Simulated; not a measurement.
Starting structure, 1 CH3I a cell, tilted, over a hollow Li-Li site (LiF, Fm-3m (No. 225), (1 0 0) face):

```yaml
crystal:
  lattice:
    - [5.65743, 0.00000, 0.00000]
    - [0.00000, 5.65743, 0.00000]
    - [0.00000, 0.00000, 26.32891]
  atoms:
    - { symbol: Li, position: [0.25000, 0.25000, 0.30385] }
    - { symbol: Li, position: [0.25000, 0.75000, 0.30385] }
    - { symbol: Li, position: [0.75000, 0.25000, 0.30385] }
    - { symbol: Li, position: [0.75000, 0.75000, 0.30385] }
    - { symbol: F, position: [0.50000, 0.50000, 0.30385] }
    - { symbol: F, position: [0.50000, 0.00000, 0.30385] }
    - { symbol: F, position: [0.00000, 0.50000, 0.30385] }
    - { symbol: F, position: [0.00000, 0.00000, 0.30385] }
    - { symbol: Li, position: [0.50000, 0.50000, 0.37982] }
    - { symbol: Li, position: [0.50000, 0.00000, 0.37982] }
    - { symbol: Li, position: [0.00000, 0.50000, 0.37982] }
    - { symbol: Li, position: [0.00000, 0.00000, 0.37982] }
    - { symbol: F, position: [0.75000, 0.75000, 0.37982] }
    - { symbol: F, position: [0.75000, 0.25000, 0.37982] }
    - { symbol: F, position: [0.25000, 0.75000, 0.37982] }
    - { symbol: F, position: [0.25000, 0.25000, 0.37982] }
    - { symbol: Li, position: [0.75000, 0.75000, 0.45627] }
    - { symbol: Li, position: [0.75000, 0.25000, 0.45627] }
    - { symbol: Li, position: [0.25000, 0.75000, 0.45627] }
    - { symbol: Li, position: [0.25000, 0.25000, 0.45627] }
    - { symbol: F, position: [0.00000, 0.00000, 0.45580] }
    - { symbol: F, position: [0.00000, 0.50000, 0.45580] }
    - { symbol: F, position: [0.50000, 0.00000, 0.45580] }
    - { symbol: F, position: [0.50000, 0.50000, 0.45580] }
    - { symbol: Li, position: [0.00000, 0.00000, 0.53079] }
    - { symbol: Li, position: [0.00000, 0.50000, 0.53079] }
    - { symbol: Li, position: [0.50000, 0.00000, 0.53079] }
    - { symbol: Li, position: [0.50000, 0.50000, 0.53079] }
    - { symbol: F, position: [0.25000, 0.25000, 0.53360] }
    - { symbol: F, position: [0.25000, 0.75000, 0.53360] }
    - { symbol: F, position: [0.75000, 0.25000, 0.53360] }
    - { symbol: F, position: [0.75000, 0.75000, 0.53360] }
    - { symbol: C, position: [0.74948, 0.70455, 0.68945] }
    - { symbol: I, position: [0.75000, 0.00000, 0.63918] }
    - { symbol: H, position: [0.80981, 0.76171, 0.72762] }
    - { symbol: H, position: [0.56786, 0.63174, 0.69223] }
    - { symbol: H, position: [0.87050, 0.56646, 0.67466] }
```

All numbers below come from an electronic-structure code, DFT PBE+D3(BJ), scalar-relativistic, plane waves, PAW. Settings: cutoff 420 eV, Γ-centred mesh 3×3×1 on the computed 37-atom cell, Gaussian smearing of 0.05 eV; no spin polarisation. A dipole correction removes the field between periodic images along c.

Atoms 1, 2, 3, 4, 5, 6, 7, 8, 9, 10, 11, 12, 13, 14, 15, 16 (counted from 1) are held. The cell is fixed. Force threshold 0.04 eV/Å.

Q: Where does it end?

A: The energy falls by 0.190 eV in 30 steps, to:

```yaml
crystal:
  lattice:
    - [5.65743, 0.00000, 0.00000]
    - [0.00000, 5.65743, 0.00000]
    - [0.00000, 0.00000, 26.32891]
  atoms:
    - { symbol: Li, position: [0.25000, 0.25000, 0.30385] }
    - { symbol: Li, position: [0.25000, 0.75000, 0.30385] }
    - { symbol: Li, position: [0.75000, 0.25000, 0.30385] }
    - { symbol: Li, position: [0.75000, 0.75000, 0.30385] }
    - { symbol: F, position: [0.50000, 0.50000, 0.30385] }
    - { symbol: F, position: [0.50000, 0.00000, 0.30385] }
    - { symbol: F, position: [0.00000, 0.50000, 0.30385] }
    - { symbol: F, position: [0.00000, 0.00000, 0.30385] }
    - { symbol: Li, position: [0.50000, 0.50000, 0.37982] }
    - { symbol: Li, position: [0.50000, 0.00000, 0.37982] }
    - { symbol: Li, position: [0.00000, 0.50000, 0.37982] }
    - { symbol: Li, position: [0.00000, 0.00000, 0.37982] }
    - { symbol: F, position: [0.75000, 0.75000, 0.37982] }
    - { symbol: F, position: [0.75000, 0.25000, 0.37982] }
    - { symbol: F, position: [0.25000, 0.75000, 0.37982] }
    - { symbol: F, position: [0.25000, 0.25000, 0.37982] }
    - { symbol: Li, position: [0.75021, 0.75142, 0.45640] }
    - { symbol: Li, position: [0.75013, 0.24892, 0.45640] }
    - { symbol: Li, position: [0.24984, 0.75130, 0.45643] }
    - { symbol: Li, position: [0.25001, 0.24895, 0.45632] }
    - { symbol: F, position: [0.99991, 0.00023, 0.45640] }
    - { symbol: F, position: [0.99973, 0.50010, 0.45583] }
    - { symbol: F, position: [0.50020, 0.00019, 0.45618] }
    - { symbol: F, position: [0.50037, 0.50008, 0.45574] }
    - { symbol: Li, position: [0.00032, 0.00144, 0.53308] }
    - { symbol: Li, position: [0.00045, 0.49934, 0.52961] }
    - { symbol: Li, position: [0.49965, 0.00038, 0.53182] }
    - { symbol: Li, position: [0.49986, 0.49985, 0.52979] }
    - { symbol: F, position: [0.25110, 0.25255, 0.53361] }
    - { symbol: F, position: [0.25101, 0.74771, 0.53312] }
    - { symbol: F, position: [0.74933, 0.25206, 0.53372] }
    - { symbol: F, position: [0.74886, 0.74893, 0.53403] }
    - { symbol: C, position: [0.98353, 0.58503, 0.64604] }
    - { symbol: I, position: [0.05675, 0.95547, 0.65512] }
    - { symbol: H, position: [0.95362, 0.51037, 0.68374] }
    - { symbol: H, position: [0.82626, 0.57138, 0.62220] }
    - { symbol: H, position: [0.13785, 0.50687, 0.62758] }
```

The end is the local minimum or symmetric point that this start leads to. The slab is only 6.0 Å thick, so the energy isn't converged with thickness.

Cost: 1 run of about 46 core-minutes, on Arm Neoverse V1 (shared hosts).